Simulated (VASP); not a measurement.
Write the native input for VASP 6.6.1 that does the following.

```
Task                   : relaxation of cell and atoms
Functional             : PBE
Potentials or basis    : VASP PAW PBE potentials, release 64 (Se, Ti_sv)
Cutoff                 : 600 eV
k mesh                 : 12 × 12 × 1
Occupations            : gaussian, width 0.03 eV
Spin                   : no spin polarisation
Further INCAR settings : ALGO = Normal; EDIFF = 1e-06; IBRION = 2; EDIFFG = -0.01; NSW = 90; ISIF = 3
```

The structure of TiSe2 lies in POSCAR:

```
TiSe2
1.0
    3.5360000000      0.0000000000      0.0000000000
   -1.7680000000      3.0622658300      0.0000000000
    0.0000000000      0.0000000000     33.0724416000
Se Ti
6 3
Direct
    0.6666666700      0.3333333300      0.2721298900
    0.3333333300      0.6666666700      0.3647883600
    0.6666666700      0.3333333300      0.4536707700
    0.3333333300      0.6666666700      0.5463292300
    0.6666666700      0.3333333300      0.6352116400
    0.3333333300      0.6666666700      0.7278701100
    0.0000000000      0.0000000000      0.3184591200
    0.0000000000      0.0000000000      0.5000000000
    0.0000000000      0.0000000000      0.6815408800
```

The input as run:

INCAR

```
  PREC = Accurate
  ENCUT = 600
  EDIFF = 1E-6
  ISMEAR = 0
  SIGMA = 0.03
  LREAL = False
  LASPH = True
  NELM = 80
  ALGO = Normal
  ISIF = 3
  LWAVE = False
  LCHARG = False
  GGA = PE
  IBRION = 2
  NSW = 90
  EDIFFG = -0.01
  LATTICE_CONSTRAINTS = .TRUE. .TRUE. .FALSE.
  KPAR = 4
```

KPOINTS

```
regular mesh
0
Gamma
  12 12 1
```

Potentials or basis: VASP PAW PBE potentials, release 64 (Se, Ti_sv).

Launch:

```bash
$ cat potpaw_PBE.64/Se/POTCAR potpaw_PBE.64/Ti_sv/POTCAR > POTCAR
$ mpirun -np 4 vasp_std > vasp.out
```

It gave:

```json
{
 "Relaxed volume": "40.02 Å³/atom",
 "Relaxed cell": "a = 3.546 Å, b = 3.546 Å, c = 33.072 Å, α = 90.00°, β = 90.00°, γ = 120.00°",
 "Space group after relaxing (to 0.05 Å)": "P-3m1 (No. 164)",
 "Energy gained by relaxing": "7.8 meV/atom",
 "Ionic steps": "34",
 "Largest force after relaxing": "0.004 eV/Å",
 "Band gap on the k mesh": "none (metal or under the smearing width)"
}
```

Caveat: without dispersion, layers of such crystals drift apart on relaxing, which shifts levels and gaps; volumes and pressures include the vacuum.

Wall time 38 min on 4 MPI ranks on AMD EPYC 9R45 96-Core Processor (Zen 5) (shared host), peak memory 0.71 GiB a rank.
